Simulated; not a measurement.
# How long does this run take?

```yaml
crystal:
  lattice:
    - [2.7742015112, 1.6016859893, 9.0145336262]
    - [-2.7742015112, 1.6016859893, 9.0145336262]
    - [0.0, -3.2033719786, 9.0145336262]
  atoms:
    - { symbol: K, position: [0.12709566, 0.12709566, 0.12709566] }
    - { symbol: K, position: [0.87290434, 0.87290434, 0.87290434] }
    - { symbol: K, position: [0.28651616, 0.28651616, 0.28651616] }
    - { symbol: K, position: [0.71348384, 0.71348384, 0.71348384] }
    - { symbol: Li, position: [0.40787708, 0.40787708, 0.40787708] }
    - { symbol: Li, position: [0.59212292, 0.59212292, 0.59212292] }
    - { symbol: Al, position: [0.0, 0.0, 0.0] }
    - { symbol: Al, position: [0.5, 0.5, 0.5] }
    - { symbol: H, position: [0.18841061, 0.18841061, 0.73501986] }
    - { symbol: H, position: [0.18841061, 0.73501986, 0.18841061] }
    - { symbol: H, position: [0.73501986, 0.18841061, 0.18841061] }
    - { symbol: H, position: [0.26498014, 0.81158939, 0.81158939] }
    - { symbol: H, position: [0.81158939, 0.81158939, 0.26498014] }
    - { symbol: H, position: [0.81158939, 0.26498014, 0.81158939] }
    - { symbol: H, position: [0.39505668, 0.39505668, 0.82786972] }
    - { symbol: H, position: [0.39505668, 0.82786972, 0.39505668] }
    - { symbol: H, position: [0.60494332, 0.17213028, 0.60494332] }
    - { symbol: H, position: [0.60494332, 0.60494332, 0.17213028] }
    - { symbol: H, position: [0.17213028, 0.60494332, 0.60494332] }
    - { symbol: H, position: [0.82786972, 0.39505668, 0.39505668] }
kpoints:
  mp_grid: { grid: [6, 6, 6] }
scf:
  occupations: { method: fermi_dirac, width: 0.02 }
hamiltonian:
  xc: r2scan
  pseudopotentials: { kind: paw }
output:
  forces: true
  stress: true
  populations: true
  efg:
    quadrupole_moments_barn: { K: 0.0603, Li: -0.0401, Al: 0.1466, H: 0.00285783 }
    contact_densities: true
  write_density: true
  write_potential: true
  elf: true
  volumetric_format: npy
```

```sh
dft run input.yaml --threads 1 --pin off --max-ram 2560MiB --backend cpu --events-out ev --progress --plain --runs-dir out
```

It runs on 1 thread of AMD EPYC 7R13 Processor (Zen 3) (x86_64; 16 cores open to the job, memory cap 2.5 GiB, no GPU), a shared host with a load of 0.8 a core.

Problem. Estimate the wall time and the peak memory.

Solution. About 73 s of wall time (72 s of CPU time) and 1.3 GiB. The run holds 60 valence electrons in 50 bands, about 6135 plane waves a k-point and 32 irreducible k-points, and took 7 SCF iterations. Times on a shared host vary by tens of per cent.
